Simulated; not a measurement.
A plane-wave DFT run (scalar-relativistic PAW potentials unless the input names others): input and command.

```yaml
crystal:
  lattice:
    - [-2.9687409874, 2.9687409874, 5.9619267231]
    - [2.9687409874, -2.9687409874, 5.9619267231]
    - [2.9687409874, 2.9687409874, -5.9619267231]
  atoms:
    - { symbol: Zn, position: [0.0, 0.0, 0.0] }
    - { symbol: Zn, position: [0.75, 0.25, 0.5] }
    - { symbol: Sn, position: [0.5, 0.5, 0.0] }
    - { symbol: Sn, position: [0.25, 0.75, 0.5] }
    - { symbol: As, position: [0.375, 0.3511634191, 0.4761634191] }
    - { symbol: As, position: [0.6488365809, 0.125, 0.0238365809] }
    - { symbol: As, position: [0.875, 0.8988365809, 0.5238365809] }
    - { symbol: As, position: [0.1011634191, 0.625, 0.9761634191] }
basis:
  ecutwfc: 420
kpoints:
  mp_grid: { grid: [10, 10, 10] }
hamiltonian:
  xc: pbe
  hubbard: { sites: [{ species: Zn, l: p, u_eff: -5.0 }] }
scf:
  occupations: { method: gaussian, width: 0.1 }
  max_iter: 50
output:
  forces: true
  eigenvalues: true
  stress: true
```

```bash
dft run input.yaml --threads 1 --pin off --max-ram 2560MiB --backend cpu --events-out ev --progress --plain --runs-dir out
```

Abridged log:
```
Zn: projections on atomic orbitals take those of the free atom [Ar] 3d10 4s2, of charge +0.00 (hamiltonian.pseudopotentials.projection_atoms); the dataset's partial waves leave at most 6.8e-7 of an orbital's norm unspanned inside its sphere
Zn: the file doesn't list 4p, so it is added from the neutral free atom; the dataset's partial waves leave at most 1.1e-4 of an orbital's norm unspanned inside its sphere
Sn: projections on atomic orbitals take those of the free atom [Kr] 4d10 5s2 5p2, of charge +0.00 (hamiltonian.pseudopotentials.projection_atoms); the dataset's partial waves leave at most 5.0e-6 of an orbital's norm unspanned inside its sphere
As: projections on atomic orbitals take those of the free atom [Ar] 3d10 4s2 4p3, of charge +0.00 (hamiltonian.pseudopotentials.projection_atoms); the dataset's partial waves leave at most 1.7e-6 of an orbital's norm unspanned inside its sphere
Pseudopotentials: kind: paw
Pseudopotential: Zn, paw, valence charge 12, recommended cutoff 420 eV (normal)
Pseudopotential: Sn, paw, valence charge 14, recommended cutoff 420 eV (normal)
Pseudopotential: As, paw, valence charge 15, recommended cutoff 420 eV (normal)
Functional definition: PBE
Crystal: 8 atoms, lattice volume = 210.180 Å³
Basis set: ecut = 420 eV, 4079 PW (Γ), exchange–correlation on 100×100×100 points (8 copies of the dense FFT grid, shifted against one another)
Bands: 68, of which v1, the nominal top of the filled ones, is band 56 counted from 1 (55 counted from 0)
Symmetry: 8 space group operations
Space group: I-42d (ITA 122), of the structure as read, at distance tolerance 5.9e-5 Å
k-points: 102 of 1000 (time reversal used)
Initial density: superposition of atomic densities (chi_scale 0.1, normalization cell, long waves of neutral atoms under a Hubbard term (reshape's long-wave potential 0.01 eV rms, cloud 2.58 Å wide))
Initial wavefunctions: pseudopotential atomic-orbital guess
Functional: x = pbe(κ = 0.804, μ = 0.21951497), c = pbe(β = 0.06672455)
SCF iter   1: F=—  HF=-38121.618486 eV  |F-HF|=—  |Δ(HF+E_count)|=         —  Δρ=3.24e-2  dr2=3.32e0  ethr=2.88e-3  ⟨swp⟩=1.0  Hψ=35452  notcnv=0
SCF iter   2: F=—  HF=-38118.687264 eV  |F-HF|=—  |Δ(HF+E_count)|=    2.93e0  Δρ=1.61e-2  dr2=5.01e-1  ethr=2.88e-3  ⟨swp⟩=3.5  Hψ=12182  notcnv=0  defer=50
SCF iter   3: F=—  HF=-38118.335481 eV  |F-HF|=—  |Δ(HF+E_count)|=   3.52e-1  Δρ=1.16e-2  dr2=1.86e-1  ethr=4.47e-4  ⟨swp⟩=2.1  Hψ=10939  notcnv=0  defer=604
SCF iter   4: F=—  HF=-38118.261775 eV  |F-HF|=—  |Δ(HF+E_count)|=   7.37e-2  Δρ=4.37e-3  dr2=4.80e-2  ethr=1.66e-4  ⟨swp⟩=2.0  Hψ=9183  notcnv=0  defer=604
SCF iter   5: F=—  HF=-38118.257966 eV  |F-HF|=—  |Δ(HF+E_count)|=   3.81e-3  Δρ=1.13e-3  dr2=5.04e-3  ethr=4.29e-5  ⟨swp⟩=2.0  Hψ=9192  notcnv=0  defer=603
SCF iter   6: F=—  HF=-38118.258701 eV  |F-HF|=—  |Δ(HF+E_count)|=   7.34e-4  Δρ=4.71e-4  dr2=6.77e-4  ethr=4.50e-6  ⟨swp⟩=2.0  Hψ=12045  notcnv=0  defer=603
SCF iter   7: F=—  HF=-38118.259524 eV  |F-HF|=—  |Δ(HF+E_count)|=   8.23e-4  Δρ=1.47e-4  dr2=5.48e-5  ethr=6.05e-7  ⟨swp⟩=2.0  Hψ=8985  notcnv=0  defer=603
SCF iter   8: F=—  HF=-38118.259586 eV  |F-HF|=—  |Δ(HF+E_count)|=   6.24e-5  Δρ=2.72e-5  dr2=1.39e-6  ethr=4.89e-8  ⟨swp⟩=2.0  Hψ=11432  notcnv=0  defer=603
SCF iter   9: F=—  HF=-38118.259591 eV  |F-HF|=—  |Δ(HF+E_count)|=   4.58e-6  Δρ=1.49e-5  dr2=2.79e-7  ethr=1.24e-9  ⟨swp⟩=2.0  Hψ=12045  notcnv=0  defer=603
SCF iter  10: F=-38118.259591 eV  HF=-38118.259591 eV  |F-HF|=2.57e-8  |Δ(HF+E_count)|=   4.33e-7  Δρ=3.84e-6  dr2=3.32e-8  ethr=8.93e-11  ⟨swp⟩=11.1  Hψ=34570  notcnv=0
SCF 1 converged in 10 iterations: F = -38118.259591 eV  dr2 = 3.32e-8
SCF converged after 10 iterations
Free energy (F): -38118.259591 eV
Harris-Foulkes:  -38118.259591 eV  (|F-HF|=2.57e-8)
Internal energy: -38118.259318 eV  (E = F + TS)
E sigma→0 (E₀):  -38118.259455 eV
Entropy (-TS):   -0.000273 eV (-0.034 meV/atom)
Fermi energy:    7.467659 eV
--- Forces (eV/Å), atoms counted from 1 ---
  atom   1  Zn     0.00000000     0.00000000     0.00000000
  atom   2  Zn     0.00000000     0.00000000     0.00000000
  atom   3  Sn     0.00000000     0.00000000     0.00000000
  atom   4  Sn     0.00000000     0.00000000     0.00000000
  atom   5  As    -0.28397028     0.00000000     0.00000000
  atom   6  As     0.00000000     0.28397028     0.00000000
  atom   7  As     0.28397028     0.00000000     0.00000000
  atom   8  As     0.00000000    -0.28397028     0.00000000
--- Stress (GPa, compression-positive) ---
       -1.084054       0.000000       0.000000
        0.000000      -1.084054       0.000000
        0.000000       0.000000      -1.028551
  P = ⅓ Tr σ = -1.0656 GPa (-10.656 kbar)
Occupation matrices written to <dir>
```

What is wrong with this input?

The fault is an enormous or negative U (hamiltonian.hubbard: not typed → {"sites": [{"species": "Zn", "l": "p", "u_eff": -5.0}]}, the first being the value of the sound run). Setting it back cures it. The run converged all the same, with an energy at zero smearing 713 meV/atom below the reference's (the Hamiltonian itself differs), pressure -1.07 GPa, largest force 0.284 eV/Å, no gap on the mesh, so convergence alone doesn't show that an input is right. A reference run on usual settings, whose relaxation ended at this geometry, converged, and the end of its own relaxation has pressure 0.00 GPa, largest force 0.000 eV/Å, no gap on the mesh.

It took 3.7 min on 1 thread of Arm Neoverse V1 (shared host), peak memory 1.8 GiB.